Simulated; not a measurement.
**One structure, 3 elements: AlP, GaP, InP**

Plane-wave DFT with scalar-relativistic PAW potentials, cutoff 420 eV, Γ-centred meshes chosen by cell and gap, Gaussian smearing with energies taken to zero width. Every cell was relaxed (cell and atoms) in a run of its own, within the symmetry of its start. Functional: PBE+D3(BJ).

All members share space group P6_3mc and the same sites; only the element on one set of sites changes (Al, Ga, In). Members needn't be the stable form of their composition. Energies over the elements, where given, are against the elements' standard states in the same functional (H₂, N₂, O₂ and halogens uncorrected, Hg as a solid). The first member:

Space group P6_3mc (No. 186). a = 3.848 Å, b = 3.848 Å, c = 6.321 Å, α = 90.00°, β = 90.00°, γ = 120.00°
```json
{"atom": "Al", "site": "2b", "symmetry": "3m.", "x": "0.3333", "y": "0.6667", "z": "0.0002"}
{"atom": "P", "site": "2b", "symmetry": "3m.", "x": "0.3333", "y": "0.6667", "z": "0.3748"}
```

```csv
compound,V (Å³/atom),a (Å),c (Å),gap on mesh (eV)
AlP,20.26,3.848,6.321,1.94
InP,25.60,4.159,6.835,0.68
```

Q: Predict the member with Ga.

A: V (Å³/atom) 20.19, a (Å) 3.838, c (Å) 6.330, gap on mesh (eV) 1.38. Interpolating linearly in period between Al and In would give 22.93 Å³/atom (13.6 % too large) and a gap of 1.31 eV. Over the whole series the volume has no steady trend down the group (least for Ga); the gap narrows. Ga is no larger than Al here (20.19 against 20.26 Å³/atom), as one expects from the filled 3d shell's poor screening.

Time and hardware: 3 timed runs behind this (PBE+D3(BJ) cell relaxation; inputs of 4 atoms) took 19 to 83 s of wall time each, on 1 to 2 threads of Arm Neoverse V1 or Intel Xeon at 2.7 GHz. Launch command of the longest: `dft run input.yaml --threads 1 --pin off --max-ram 2560MiB --backend cpu --events-out ev --progress --plain --runs-dir out`. The hosts were shared with other jobs. The program was a development build.
